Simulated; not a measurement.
# WN2: a line through an energy map

One table from this session's results is given with a row withheld; the runs are named, their logs left out.

Program: an electronic-structure code. Level of theory: DFT PBE+D3(BJ), scalar-relativistic, plane waves, PAW. These are calculated values, not measurements.

17 further runs of the same task are left out: 17 set aside as unsound or not needed.

**The starting structure**

It takes space group R-3m (No. 166, trigonal). Conventional cell: a = 3.006 Å, b = 3.006 Å, c = 14.223 Å, α = 90.00°, β = 90.00°, γ = 120.00°. W (site symmetry -3m) has 6 N at 2.02 Å as nearest neighbours. N (site symmetry 3m) is surrounded by 3 W at 2.02 Å.

As a file:

```
W N
1.0
     1.50294    0.86772    4.74100
    -1.50294    0.86772    4.74100
     0.00000   -1.73545    4.74100
W N
1 2
Direct
  0.00000 0.00000 0.00000
  0.26017 0.26017 0.26017
  0.73983 0.73983 0.73983
```

It is the result of an earlier relaxation at this level (volume 12.37 Å³/atom; gap on the mesh: 0.11 eV).

**Plan of the line**

The energy is mapped over two homogeneous strains (x along [1 0 0], y along [1 2 0], z along [0 0 1] of the conventional cell).

- strain +e along x and -e along y: 7 values from −7.00 to 7.00 %
- strain +e along z and -e/2 along x and y: 7 values from −4.00 to 4.00 %

Nothing else is relaxed (fractional coordinates fixed). Energies count from the relaxed crystal. Points are written as (first, second).

Set-up of the first run:

Input file input.yaml:

```yaml
crystal:
  lattice:
    - [1.4979816855, 0.9052960499, 4.5513557539]
    - [-1.4979816855, 0.9052960499, 4.5513557539]
    - [0.0, -1.8105920999, 4.5513557539]
  atoms:
    - { symbol: W, position: [0.0, 0.0, 0.0] }
    - { symbol: "N", position: [0.2601709839, 0.2601709839, 0.2601709839] }
    - { symbol: "N", position: [0.7398290161, 0.7398290161, 0.7398290161] }
basis:
  ecutwfc: 520.0
kpoints:
  mp_grid: { grid: [15, 15, 15] }
hamiltonian:
  xc: pbe
  dispersion: d3bj
scf:
  occupations: { method: gaussian, width: 0.03 }
output:
  forces: true
  stress: true
  eigenvalues: true
```

Run with:

```console
$ dft run input.yaml --threads 1 --pin off --max-ram 2048MiB --backend cpu --events-out ev --progress --plain --runs-dir out
```

Steps of the session up to this table: Point (−2.33 %, −4.00 %); Point (−2.33 %, −2.67 %); Point (−2.33 %, −1.33 %); The run at (−2.33 %, 0.00 %); The run at (−2.33 %, 1.33 %); The run at (−2.33 %, 2.67 %).

One of the session's tables, all rows but one given; the rest of the session is left out.

```
strain +e along z and -e/2 along x and y (%)  energy (meV/atom)  slope (meV/atom per %)  pressure (GPa)  largest force on an atom (eV/Å)
                                       −4.00                 33                    −8.0            −4.2                            0.283
                                       −2.67                 24                    −5.2            −2.6                            0.263
                                       −1.33                 19                    −2.3            −1.0                            0.253
                                        0.00                 18                     0.8             0.7                            0.257
                                        1.33                  ?                       ?               ?                                ?
                                        2.67                 29                     7.5             4.5                            0.305
                                        4.00                 41                    11.0             6.5                            0.351
```

Q: Estimate the row for strain +e along z and -e/2 along x and y (%) = 1.33 from the others.

Worked estimate for «energy (meV/atom)». A straight line through the neighbours (0.00, 18) and (2.67, 29) gives 18 + (29 − 18) × (1.33 − 0.00) / (2.67 − 0.00) = 23; a parabola fitted to 4 rows on both sides gives 21.

**Answer.** energy (meV/atom): 22; slope (meV/atom per %): 4.1; pressure (GPa): 2.6; largest force on an atom (eV/Å): 0.274. In «energy (meV/atom)» the line misses by +1 and the parabola by -1.

Energies count from the relaxed crystal. Rows without a step come from runs not printed here or follow by symmetry. Slopes come from the forces (and the stress, where the cell changes), not from differences of energies.

The lowest point of the line is at 0.00 %, 18 meV/atom from the zero. Energies and slopes round the minimum, fitted together, put the minimum at −0.352 %, with a curvature of about 2.4 meV/atom per %². Divided by the reference volume, that is a stiffness of about 300 GPa for this pattern of strain, with the ions clamped. The highest point computed, at 4.00 %, lies 23 meV/atom above the lowest. The gap on the mesh reads zero on part of the line; semilocal functionals close small gaps early. This is one cut through a surface in two coordinates; the map's lowest point lies off it. The gap on the mesh closes on part of the grid. Spin-orbit coupling is left out for W.

Time and hardware: 8 timed runs behind this (inputs of 3 atoms) needed 10 s to 9.4 min of wall time each (median 14 s), on one thread of AMD EPYC 9R45 (Zen 5). For example: PBE+D3(BJ) single point (6 runs), 10 to 16 s each; PBE+D3(BJ) cell relaxation, 16 s. The times give a sense of scale, and aren't a controlled comparison. The hosts were shared, so the times are rough. The program was a development build.
